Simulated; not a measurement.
LiO under changes of volume

One of the cells (8.175 Å³/atom); the others are scaled copies at fixed shape and fractional positions:

```
O Li
1.0
     2.53812    0.00000    0.00000
     0.00000    2.53812    0.00000
     0.00000    0.00000    2.53812
O Li
1 1
Direct
  0.00000 0.00000 0.00000
  0.50000 0.50000 0.50000
```

The cell comes from a database or a generator and needn't be the stable form of this composition.

| Property | Result |
| --- | --- |
| Program | unnamed code |
| Functional | PBE |
| Potentials or basis | all-electron LAPW, scalar-relativistic |
| Cutoff | 259 eV (chosen from the basis error) |
| Basis error allowed | 0.0005 eV/atom |
| k mesh | 10 × 10 × 10 |
| Occupations | fermi-dirac, width 0.05 eV |
| Spin | no spin polarisation |

```tsv
volume (Å³/atom)	energy over the lowest point (meV/atom)	pressure (GPa)
7.685	0.00	0.6
7.848	0.42	-1.2
8.012	2.61	-2.9
8.175	6.39	-4.3
8.339	?	?
8.502	18.07	-6.8
8.666	25.69	-7.9
```

Task: What does the run at 8.339 Å³/atom give?

Result: Energy over the lowest point 11.59 meV/atom; pressure -5.7 GPa.

Worked out: A Birch-Murnaghan fit of order 3 (a polynomial in V^(-2/3)) to the other rows has its minimum at 7.73 Å³/atom with B0 = V·E''(V) = 90 GPa and B' = 4.4. It gives 11.61 meV/atom at 8.339 Å³/atom, against the run's 11.59, and -dE/dV = -5.7 GPa, against -5.7.

Energies are extrapolated to zero smearing.

Caveats: an odd number of electrons without spin polarisation forces a metal; a magnetic or distorted state may lie lower.

Time and hardware: 7 timed runs behind this (PBE single point; inputs of 2 atoms) took 4.1 to 5.7 s of wall time each (median 5.3 s), on one thread of Intel Xeon Platinum 8488C (Sapphire Rapids). Launch command: `dft run input.yaml --threads 1 --pin off --max-ram 3072MiB --backend cpu --events-out ev --progress --plain --runs-dir out`. The hosts were shared, and the program was a development build.
